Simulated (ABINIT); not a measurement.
Crystal: InTe.

```
Te In
1.0
     0.00000    3.08000    3.08000
     3.08000    0.00000    3.08000
     3.08000    3.08000    0.00000
Te In
1 1
Direct
  0.50000 0.50000 0.50000
  0.00000 0.00000 0.00000
```

Program: ABINIT 10.8.3 (patched build). Alike in all runs: potentials or basis JTH PAW PBE v2.0; cell as given; k mesh 8 × 8 × 8; cutoff (eV) 599; smearing fermi-dirac 0.05 eV. Hardware: 1 thread of Arm Neoverse V1, with other jobs on the host.

Problem. Order these runs on this cell by their wall time, lowest first.
A. task band structure; level SOGGA; spin SOC, no magnetisation
B. task single point; level PBE; spin off
C. task band structure; level rPW86PBE; spin off

Solution. B (26 s), C (90 s), A (380 s).
